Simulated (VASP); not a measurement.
Runs of VASP 6.6.1 on V. The structure is cubic, space group Im-3m (No. 229). The conventional cell has a = 3.029 Å, b = 3.029 Å, c = 3.029 Å, α = 90.00°, β = 90.00°, γ = 90.00°. Around V (site symmetry m-3m) lie 8 V at 2.62 Å. 

| task | level | potentials or basis | U | cell | k mesh | cutoff (eV) | smearing | LDAUTYPE | hund's J | ladder | k mesh for the DOS | occupations for the DOS | gap on the mesh (eV) | pressure (GPa) | moment (μB) | relaxed volume (Å³/atom) |
| --- | --- | --- | --- | --- | --- | --- | --- | --- | --- | --- | --- | --- | --- | --- | --- | --- |
| electric field gradients | PBEsol+U | VASP PAW PBE potentials, release 64 (V) | V d U = 6 eV, J = 1.0 eV | as given | 12 × 12 × 12 | 500 | tetrahedron | 2 | 1 | - | - | - | none | 29.6 | 2.05 | - |
| single point | PBEsol | VASP PAW PBE potentials, release 64 (V_sv) | - | as given | 12 × 12 × 12 | 520 | fermi-dirac 0.05 eV | - | - | free | - | - | none | -11.9 | 0.00 | - |
| relaxation of cell and atoms | PBEsol+rVV10 | VASP PAW PBE potentials, release 64 (V_sv) | - | relaxed | 12 × 12 × 12 | 600 | fermi-dirac 0.05 eV | - | - | - | - | - | none | 0.0 | 0.00 | (b) |
| relaxation of cell and atoms | revPBE+D3(BJ) | VASP PAW PBE potentials, release 64 (V_sv) | - | relaxed | 12 × 12 × 12 | 600 | fermi-dirac 0.05 eV | - | - | - | - | - | none | 0.0 | 0.00 | 12.52 |
| relaxation of cell and atoms | MS2 | VASP PAW PBE potentials, release 64 (V_sv) | - | relaxed | 12 × 12 × 12 | 600 | methfessel-paxton 0.1 eV | - | - | - | - | - | none | 0.0 | (c) | (a) |
| relaxation of cell and atoms | revPBE+D4 | VASP PAW PBE potentials, release 64 (V_sv) | - | relaxed | 12 × 12 × 12 | 600 | fermi-dirac 0.05 eV | - | - | - | - | - | none | -0.1 | 0.00 | 13.25 |
| density of states | rev-vdW-DF2+U | VASP PAW PBE potentials, release 64 (V_sv) | V d U = 4 eV, J = 0.9 eV | as given | 12 × 12 × 12 | 520 | methfessel-paxton 0.2 eV | 1 | 0.9 | - | 18 × 18 × 18 | tetrahedron | - | - | 0.92 | - |
| phonons | r2SCAN | VASP PAW PBE potentials, release 64 (V_sv) | - | relaxed | 9 × 9 × 9 | 600 | methfessel-paxton 0.1 eV | - | - | - | - | - | - | - | 0.41 | - |

Alike in all rows: spin collinear, ferromagnetic start.

Problem. Estimate the missing entries.

Solution. (a) 13.23; (b) 12.90; (c) 0.25.

Caveats: the PAW data sets were made with another functional, which shifts forces and pressure a little; pairwise dispersion overbinds metals, which lowers pressure and volume (some runs); the U is typed as a test and isn't derived for this compound (some runs); the pressure on the cell as given is tens of GPa (some runs).

A k mesh can miss the band edges.

A gap of «none» marks a metal or a gap under the smearing width.

Not every run made on this cell is shown here.

Time and hardware: 8 timed runs behind this took 15 s to 3.3 min of wall time each (median 51 s), on one MPI rank of various Intel Xeon processors. Of these: PBEsol single point, 15 s; revPBE+D4 cell relaxation, 31 s; revPBE+D3(BJ) cell relaxation, 34 s; MS2 cell relaxation, 2.8 min; r2SCAN phonon run, 3.3 min. Launch command: `mpirun -np 1 vasp_std > vasp.out`. Each time covers all that its run computed. The hosts were shared with other jobs.
